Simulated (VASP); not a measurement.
Set up this calculation in VASP 6.6.1, as the native input.

| Quantity | Value |
| --- | --- |
| Task | relaxation of cell and atoms |
| Functional | PBE |
| Dispersion | D3(BJ) |
| Potentials or basis | VASP PAW PBE potentials, release 64 (S, Ga_d) |
| Cutoff | 600 eV |
| k mesh | 12 × 12 × 1 |
| Occupations | gaussian, width 0.03 eV |
| Spin | no spin polarisation |
| Further INCAR settings | ALGO = Normal; EDIFF = 1e-06; IBRION = 2; EDIFFG = -0.01; NSW = 90; ISIF = 3 |

The structure of GaS lies in POSCAR:

```
GaS
1.0
    3.5850000000      0.0000000000      0.0000000000
   -1.7925000000      3.1047010700      0.0000000000
    0.0000000000      0.0000000000     22.6500000000
S Ga
2 2
Direct
    0.3333333300      0.6666666700      0.3973509900
    0.3333333300      0.6666666700      0.6026490100
    0.6666666700      0.3333333300      0.4452538600
    0.6666666700      0.3333333300      0.5547461400
```

One way to write it, as run:

INCAR

```
PREC = Accurate
ENCUT = 600
EDIFF = 1E-6
ISMEAR = 0
SIGMA = 0.03
LREAL = False
LASPH = True
NELM = 80
ALGO = Normal
ISIF = 3
LWAVE = False
LCHARG = False
GGA = PE
IVDW = 12
IBRION = 2
NSW = 90
EDIFFG = -0.01
LATTICE_CONSTRAINTS = .TRUE. .TRUE. .FALSE.
KPAR = 4
```

KPOINTS

```
Automatic mesh
0
Gamma
  12 12 1
```

Potentials or basis: VASP PAW PBE potentials, release 64 (S, Ga_d).

The run is started by

```console
$ cat potpaw_PBE.64/S/POTCAR potpaw_PBE.64/Ga_d/POTCAR > POTCAR
$ mpirun -np 4 vasp_std > vasp.out
```

Results of the run:

```json
{
  "Relaxed volume": "63.17 Å³/atom",
  "Relaxed cell": "a = 3.589 Å, b = 3.589 Å, c = 22.650 Å, α = 90.00°, β = 90.00°, γ = 120.00°",
  "Space group after relaxing (to 0.05 Å)": "P-6m2 (No. 187)",
  "Energy gained by relaxing": "1.0 meV/atom",
  "Ionic steps": "13",
  "Largest force after relaxing": "0.003 eV/Å",
  "Band gap on the k mesh": "2.56 eV, indirect (least direct gap 2.74 eV)",
  "Dispersion energy per atom": "-0.210 eV"
}
```

Wall time 4.7 min on 4 MPI ranks on Intel(R) Xeon(R) 6975P-C (Granite Rapids), on a shared host, peak memory 0.54 GiB a rank.
